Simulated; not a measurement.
# Pressure coefficients of InP

```
In P
1.0
     0.00000    2.93050    2.93050
     2.93050    0.00000    2.93050
     2.93050    2.93050    0.00000
In P
1 1
Direct
  0.00000 0.00000 0.00000
  0.75000 0.75000 0.75000
```

The cell is COD entry 1010146, as deposited and not checked against the literature; nothing was relaxed. It is an old determination, and later ones may differ.

Spin–orbit coupling is left out, though it moves levels of the heavy atoms by tenths of an eV or more.

All numbers below come from an electronic-structure code, DFT, PBE, all-electron LAPW, scalar-relativistic.

The runs use a Γ-centred 11×11×11 k mesh, Fermi–Dirac smearing of 0.03 eV, basis error target 0.25 meV/atom, no spin polarisation.

The cell is scaled evenly with fractional coordinates held. Semilocal gaps are too small, but their slopes carry over better.

| V/V(cell) | P (GPa) | gap on the k mesh (eV) |
| --- | --- | --- |
| 0.9750 | 5.34 | 0.852 |
| 1.0000 | 3.34 | 0.714 |
| 1.0250 | 1.60 | 0.579 |
| 1.0500 | 0.07 | 0.448 |

Question: From the rows at 0.9750 and 1.0250, what is the bulk modulus at the cell's volume?

Answer: B = −ΔP/Δln V = −[(1.60) − (5.34)]/0.05001 = 74.8 GPa. This is the modulus at 3.34 GPa, not at zero pressure.

Question: What are the gap's volume deformation potential and pressure coefficient?

Answer: dEg/dln V = (0.579 − 0.852)/0.05001 = -5.46 eV, and dEg/dP = −(dEg/dln V)/B = 73 meV/GPa: pressure widens the gap.

Question: Predict the row at V/V(cell) = 0.9500. How far is a linear estimate of P off?

Answer: P = 7.62 GPa, gap 0.992 eV. The linear estimate P(cell) − B ln(V/V(cell)) = 7.18 GPa misses by 0.44 GPa, since the modulus grows under compression.

Time and hardware: 5 timed runs behind this (inputs of 2 atoms) took 17 to 30 s of wall time each (median 18 s), on one thread (processor not recorded). Launch command: `dft run input.yaml --threads 1 --pin off --max-ram 2048MiB --backend cpu --events-out ev --progress --plain --runs-dir out`. The program was a development build.
